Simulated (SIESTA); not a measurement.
MgSiP2:

```xyz
8
Lattice="-2.8605 2.8605 5.0475 2.8605 -2.8605 5.0475 2.8605 2.8605 -5.0475" Properties=species:S:1:pos:R:3 pbc="T T T"
P     1.4303   -1.3158    3.7856
P     1.3158    1.4302    6.3094
P     1.4303    4.1763   -1.2619
P     1.5447    1.4303    1.2619
Si    0.0000    2.8605    2.5238
Si    0.0000    0.0000    0.0000
Mg    2.8605    0.0000    2.5238
Mg    0.0000    0.0000    5.0475
```

Base run:

```yaml
Program: SIESTA 5.4.2
Functional: PBE
Potentials_or_basis: PseudoDojo 0.4 standard (PBE files)
Basis: DZP (energy shift 0.003 Ry; two zetas on semicore shells)
Grid_cutoff: 800 Ry
Energy_shift: 0.003 Ry
k_mesh: 7 × 7 × 7
Occupations: fermi-dirac, width 0.05 eV
Spin: no spin polarisation
```

Its results: band gap on the k mesh 0.68 eV, direct; pressure 4.5 GPa; largest force 4.100 eV/Å.

Task: The run is repeated on the same cell with these changes: functional from PBE to LDA; potentials or basis from PseudoDojo 0.4 standard (PBE files) to PseudoDojo 0.4 standard (LDA files). What comes out?

Result: Band gap on the k mesh 0.57 eV, indirect (least direct gap 0.58 eV); pressure 1.0 GPa; largest force 3.975 eV/Å.

Caveats: the basis of atomic orbitals isn't converged, which shifts pressures, moduli and gaps; forces of over 1 eV/Å show positions far from the minimum, so gaps and moduli don't describe the material at rest; an odd mesh through Γ misses points on the zone boundary, where band edges often lie (some runs).

Wall-clock times with 8 atoms in the input: LDA band structure, 1.8 min on one thread of Arm Neoverse V2; PBE single point, 2.3 min on one thread of Arm Neoverse V1. Launch command: `siesta < MgSiP2.fdf > MgSiP2.out 2>&1`. Each time covers all that its run computed. The hosts were shared with other jobs, which can slow a run.
